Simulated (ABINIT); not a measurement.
Set up this calculation in ABINIT 10.8.3 (patched build), as an ASE script.

```yaml
Task: single point
Functional: PBE
Potentials_or_basis: JTH PAW PBE v2.0
Cutoff: 707 eV
k_mesh: 11 × 14 × 14
Occupations: fermi-dirac, width 0.05 eV
Spin: no spin polarisation
Fine-grid_cutoff: 1306.15 eV
```

BN:

```
B N
1.0
    -0.16678    1.82454    2.17833
     1.74589    0.13820    1.87336
     1.77924    1.55291    0.10485
B N
1 1
Direct
  0.00435 0.99684 0.99671
  0.74565 0.75316 0.75329
```

The cell comes from a database or a generator and needn't be the stable form of this composition.

One way to write it, as run:

run.py

```python
import json, os
import numpy as np
from ase.units import GPa
from ase.calculators.abinit import Abinit, AbinitProfile
from ase import Atoms

atoms = Atoms(['B', 'N'],
              cell=[[-0.16677733, 1.82453553, 2.17833454], [1.74589359, 0.13819903, 1.87335818], [1.7792443, 1.55290988, 0.10484832]],
              scaled_positions=[[0.00435072, 0.99683766, 0.99671018], [0.74564928, 0.75316234, 0.75328982]],
              pbc=True)

profile = AbinitProfile(command='abinit', pp_paths=[os.path.abspath('pseudos')])
params = dict(
    pps='pawxml', xc='PBE',
    chksymtnons=0,
    tolsym=1e-06,
    ecut=707.496,
    pawecutdg=1306.1465,
    pawxcdev=0,
    pawovlp=30,
    kptopt=1,
    ngkpt=[11, 14, 14],
    nshiftk=1,
    shiftk=[0.0, 0.0, 0.0],
    ixc=11,
    nband=8,
    occopt=3,
    tsmear=0.05,
    nstep=100,
    tolvrs=1e-09,
    prtwf=0,
    prtden=0,
)

atoms.calc = Abinit(profile=profile, directory='run', **params)
energy = atoms.get_potential_energy()
forces = atoms.get_forces()
stress = atoms.get_stress()
print(f'energy {energy:.6f} eV')
print('forces (eV/A)')
print(np.round(forces, 5))
print('stress (GPa, Voigt, tension positive)', np.round(stress / GPa, 4))
json.dump(dict(energy=energy, forces=forces.tolist(), stress=stress.tolist(), cell=atoms.cell.tolist(), frac=atoms.get_scaled_positions(wrap=False).tolist()), open('results.json', 'w'))
```

Potentials or basis: JTH PAW PBE v2.0.

Run with:

```console
$ python run.py
```

It gave:

* Pressure: 29.3 GPa
* Largest force: 1.494 eV/Å
* Band gap on the k mesh: 1.24 eV, indirect (least direct gap 2.16 eV)

Caveat: the pressure on the cell as given is tens of GPa; an odd mesh through Γ misses points on the zone boundary, where band edges often lie; forces of over 1 eV/Å show positions far from the minimum, so gaps and moduli don't describe the material at rest; the atomic spheres overlap.

It took 2.3 min on 1 thread of Arm Neoverse V1 (shared host), peak memory 0.21 GiB.
